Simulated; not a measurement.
# How far is PAW off for ZnCu?

```yaml
crystal:
  lattice:
    - [2.89889, 0.00000, 0.00000]
    - [0.00000, 2.89889, 0.00000]
    - [0.00000, 0.00000, 2.96436]
  atoms:
    - { symbol: Zn, position: [0.50000, 0.50000, 0.50000] }
    - { symbol: Cu, position: [0.00000, 0.00000, 0.00000] }
```

Atom numbers follow the list: Zn1, Cu2.

The cell is the one relaxed in the Materials Project (mp-987), not relaxed further here; entries there can be hypothetical. The listed cell was then made from it by scaling, straining or moving an atom.

Levels of theory: DFT, r2SCAN, PAW with the program's default frozen-core files, scalar-relativistic; DFT, r2SCAN, all-electron LAPW, scalar-relativistic.

For PAW: a Γ-centred 12×12×12 k mesh, Fermi–Dirac smearing of 0.05 eV, cutoff 500 eV, no spin polarisation; the PAW files were made with PBE, and the program remakes their frozen cores for this functional. LAPW targets a basis error of 1 meV/atom. The runs share mesh, smearing and spin set-up. Plane-wave (PAW) pressures include the program's estimate of the Pulay term.

Stress and pressure are positive in compression.

The change that made this cell: z strained by +1.5 % at fixed volume.

PAW results:

| quantity | PAW |
| --- | --- |
| pressure (GPa) | -0.10 |
| stress xx (GPa) | 0.07 |
| stress zz (GPa) | -0.43 |

Q: What does full-potential LAPW give for the same quantities?

A: 
```
       quantity   LAPW
 pressure (GPa)  -0.15
stress xx (GPa)   0.01
stress zz (GPa)  -0.48
```

Timing: of two timed runs behind this (inputs of 2 atoms), the shorter needed 18 s of wall time and the longer 56 s, on one thread of AMD EPYC 7R43 (Zen 3). Launch command: `dft run input.yaml --threads 1 --pin off --max-ram 2048MiB --backend cpu --events-out ev --progress --plain --runs-dir out`. The hosts were shared, and the program was a development build.
